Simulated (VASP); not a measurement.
Crystal: TiRu.

```xyz
2
Lattice="3.0670 0.0000 0.0000 0.0000 3.0670 0.0000 0.0000 0.0000 3.0670" Properties=species:S:1:pos:R:3 pbc="T T T"
Ru    0.0000    0.0000    0.0000
Ti    1.5335    1.5335    1.5335
```

```yaml
Program: VASP 6.6.1
Task: single point
Functional: PBE
Potentials_or_basis: VASP PAW PBE potentials, release 64 (Ru_pv, Ti_sv)
Cutoff: 520 eV
k_mesh: 9 × 9 × 9
Occupations: fermi-dirac, width 0.05 eV
Spin: no spin polarisation
```

On this cell: pressure 3.0 GPa; largest force zero by symmetry; band gap on the k mesh none (metal or under the smearing width).

The same run follows on a disturbed copy (atoms moved at random, drawn with an rms of 0.05 Å):

```
Ru Ti
1.0
     3.06700    0.00000    0.00000
     0.00000    3.06700    0.00000
     0.00000    0.00000    3.06700
Ru Ti
1 1
Direct
  0.98880 0.01720 0.99816
  0.48661 0.48648 0.50105
```

Question: What changes?

Answer: The energy (extrapolated to zero smearing) moves by +13.4 meV/atom; pressure 3.6 GPa; largest force 0.574 eV/Å; band gap on the k mesh none (metal or under the smearing width).

Forces in eV/Å, atoms in the order of the input:
```
Ru  -0.041 -0.570  0.054
Ti   0.041  0.570 -0.054
```

Stress tensor (GPa, compression positive):
```
 3.73  0.03  0.00
 0.03  3.47 -0.04
 0.00 -0.04  3.73
```

Cost: of two timed runs behind this (PBE single point; inputs of 2 atoms), the shorter took 19 s of wall time and the longer 1.9 min, on one MPI rank of Intel Xeon Platinum 8488C (Sapphire Rapids). Launch command: `mpirun -np 1 vasp_std > vasp.out`. The hosts were shared with other jobs, which can slow a run.
